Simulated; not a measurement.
ZnPt, DFT, r2SCAN, all-electron PAW with datasets made for the crystal, scalar-relativistic, run on 1 thread of Arm Neoverse V1 on a shared host.

The cell is the one relaxed in the Materials Project (mp-894), not relaxed further here; entries there can be hypothetical.

Command: `dft run input.yaml --threads 1 --pin off --max-ram 2048MiB --backend cpu --events-out ev --progress --plain --runs-dir out`

```yaml
crystal:
  lattice:
    - [2.8508629653, 0.0, 0.0]
    - [0.0, 2.8508629653, 0.0]
    - [0.0, 0.0, 3.49456488]
  atoms:
    - { symbol: Zn, position: [0.5, 0.5, 0.5] }
    - { symbol: Pt, position: [0.0, 0.0, 0.0] }
kpoints:
  mp_grid: { grid: [12, 12, 9] }
  band_path:
    path:
      - [0.0, 0.0, 0.0]
      - [0.0, 0.5, 0.0]
      - [0.5, 0.5, 0.0]
      - [0.0, 0.0, 0.0]
      - [0.0, 0.0, 0.5]
      - [0.0, 0.5, 0.5]
      - [0.5, 0.5, 0.5]
      - [0.0, 0.0, 0.5]
      - [0.0, 0.5, 0.0]
    npoints: 8
scf:
  occupations: { method: fermi_dirac, width: 0.05 }
hamiltonian:
  xc: r2scan
  pseudopotentials: { kind: all_electron, datasets: crystal }
output:
  forces: true
  stress: true
  eigenvalues: true
  efg: { contact_densities: true }
```

(1) How large is the problem that the program sets up?

(2) About how long does it take, and how much memory does it use?

(3) And the same cell and mesh by full-potential LAPW, asked for forces, stress, eigenvalues, fatbands, populations, dos and the same band path, on the same hardware?

(4) And the same cell and mesh by PAW (frozen-core files), asked for forces, stress, eigenvalues, efg, populations, bader, dos, write_density, write_potential, elf and the same band path, on the same hardware?

## Answers

(1) 140 irreducible k-points, 293 plane waves at Γ, 19 bands.

(2) 40 s of wall time for 11 SCF iterations, with a peak of 0.77 GiB. Times on shared machines scatter by tens of per cent.

(3) 98 s, peak memory 0.79 GiB.

(4) 28 s, peak memory 0.48 GiB.
